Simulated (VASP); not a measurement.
**AuCl: single point with PBE+D3(BJ)**

AuCl:

```
CELL_PARAMETERS angstrom
6.90372 0.00000 0.00000
0.00000 6.90372 0.00000
0.00000 0.00000 8.64083
ATOMIC_POSITIONS crystal
Au 0.25000 0.50000 0.37500
Au 0.75000 0.00000 0.87500
Au 0.00000 0.75000 0.12500
Au 0.50000 0.25000 0.62500
Au 0.00000 0.25000 0.12500
Au 0.50000 0.75000 0.62500
Au 0.75000 0.50000 0.37500
Au 0.25000 0.00000 0.87500
Cl 0.00000 0.00000 0.69804
Cl 0.50000 0.50000 0.19804
Cl 0.00000 0.00000 0.30196
Cl 0.50000 0.50000 0.80196
Cl 0.50000 0.00000 0.44804
Cl 0.00000 0.50000 0.94804
Cl 0.50000 0.00000 0.05196
Cl 0.00000 0.50000 0.55196
```

The cell comes from a database or a generator and needn't be the stable form of this composition.

The cell isn't the ideal one: the relaxed cell repeated 2 times, on the trajectory's mesh.

* Program: VASP 6.6.1
* Task: single point
* Functional: PBE
* Dispersion: D3(BJ)
* Potentials or basis: VASP PAW PBE potentials, release 64 (Au, Cl)
* Cutoff: 520 eV
* k mesh: 2 × 2 × 2, shifted
* Occupations: gaussian, width 0.1 eV
* Spin: no spin polarisation
* Dipole correction: no
* Further INCAR settings: LREAL = Auto; ALGO = Fast; EDIFF = 1e-07; NBANDS = 86; ISYM = 0

```yaml
Pressure: -0.3 GPa
Largest_force: 0.140 eV/Å
Band_gap_on_the_k_mesh: 2.51 eV
Dispersion_energy_per_atom: -0.287 eV
```

Forces on the atoms (eV/Å):
```
Au   0.000  0.000  0.000
Au   0.000  0.000  0.000
Au   0.000  0.000  0.000
Au   0.000  0.000  0.000
Au   0.000  0.000  0.000
Au   0.000  0.000  0.000
Au   0.000  0.000  0.000
Au   0.000  0.000  0.000
Cl   0.000  0.000 -0.140
Cl   0.000  0.000 -0.140
Cl   0.000  0.000  0.140
Cl   0.000  0.000  0.140
Cl   0.000  0.000 -0.140
Cl   0.000  0.000 -0.140
Cl   0.000  0.000  0.140
Cl   0.000  0.000  0.140
```

Levels at points of the mesh, in eV from the valence-band top:
```tsv
k point	band 69	band 70	band 71	band 72	band 73	band 74	band 75	band 76
(0.25, 0.25, 0.25)	-0.70	-0.39	-0.37	0.00	2.51	2.85	3.00	3.28
```

It took 3.4 min on 1 thread of Intel(R) Xeon(R) Platinum 8375C CPU @ 2.90GHz (Ice Lake) (shared host), peak memory 0.46 GiB.

Caveat: spin-orbit coupling is left out, which moves the levels of the heavy elements. A k mesh can miss the band edges.
